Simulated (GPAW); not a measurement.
Runs of GPAW 26.7.0 on ScGa3. The structure is cubic, space group Pm-3m (No. 221). Conventional cell: a = 4.095 Å, b = 4.095 Å, c = 4.095 Å, α = 90.00°, β = 90.00°, γ = 90.00°. Around Ga (site symmetry 4/mmm) lie 8 Ga at 2.90 Å and 4 Sc at 2.90 Å. Sc (site symmetry m-3m) is surrounded by 12 Ga at 2.90 Å. 

| task | level | potentials or basis | spin | cell | k mesh | optimizer | fmax | max steps | convergence | band path | gap on the mesh (eV) | pressure (GPa) | relaxed volume (Å³/atom) |
| --- | --- | --- | --- | --- | --- | --- | --- | --- | --- | --- | --- | --- | --- |
| relaxation of cell and atoms | PBE+D4 | GPAW PAW data sets (gpaw-data 1.2.1), pw | off | relaxed | 7 × 7 × 7 | FIRE | 0.05 eV/Å | 40 | density=1e-05 forces=0.0001 | - | none | 0.1 | (a) |
| band structure | r2SCAN | GPAW PAW data sets (gpaw-data 1.2.1), pw | off | as given | 7 × 7 × 7 | - | - | - | - | GXMGRX,MR | - | -1.3 | - |
| band structure | r2SCAN | GPAW PAW data sets (gpaw-data 1.2.1), pw | SOC, no magnetisation | as given | 5 × 5 × 5 | - | - | - | - | GXMGRX,MR | - | -1.5 | - |
| relaxation of cell and atoms | PBEsol+D3(BJ) | PAW data sets generated in the run's folder for this functional, pw | off | relaxed | 7 × 7 × 7 | FIRE | 0.05 eV/Å | 100 | density=1e-05 forces=0.0001 | - | none | 0.5 | 15.80 |
| relaxation of cell and atoms | PBE+D3(BJ) | GPAW PAW data sets (gpaw-data 1.2.1), pw | off | relaxed | 7 × 7 × 7 | BFGS | 0.02 eV/Å | 40 | density=1e-05 forces=0.0001 | - | none | 0.2 | (b) |

Alike in all rows: cutoff (eV) 600; smearing fermi-dirac 0.05 eV.

Task: Estimate the missing entries.

Result: (a) 16.51; (b) 16.60.

Caveats: the real-space grid changes only in steps as the cell moves (some runs); pairwise dispersion overbinds metals, which lowers pressure and volume (some runs); the PAW data sets were made with another functional, which shifts forces and pressure a little (some runs); spin-orbit coupling was added after a scalar SCF, so levels and gaps hold it while energy, forces, pressure and moments don't (some runs); this program's spin-orbit splittings come out too wide for heavy elements (some runs).

A k mesh can miss the band edges, and rows without SOC leave out spin-orbit coupling on Ga.

A gap of «none» marks a metal or a gap under the smearing width.

Wall time of the runs with 4 atoms in the input: PBE+D3(BJ) cell relaxation, 56 s; PBE+D4 cell relaxation, 2.1 min; r2SCAN band structure (2 runs), 2.9 to 3.1 min each; PBEsol+D3(BJ) cell relaxation, 3.1 min. They ran on one thread of Arm Neoverse V1. The times give a sense of scale, and aren't a controlled comparison. The hosts were shared with other jobs, which can slow a run.
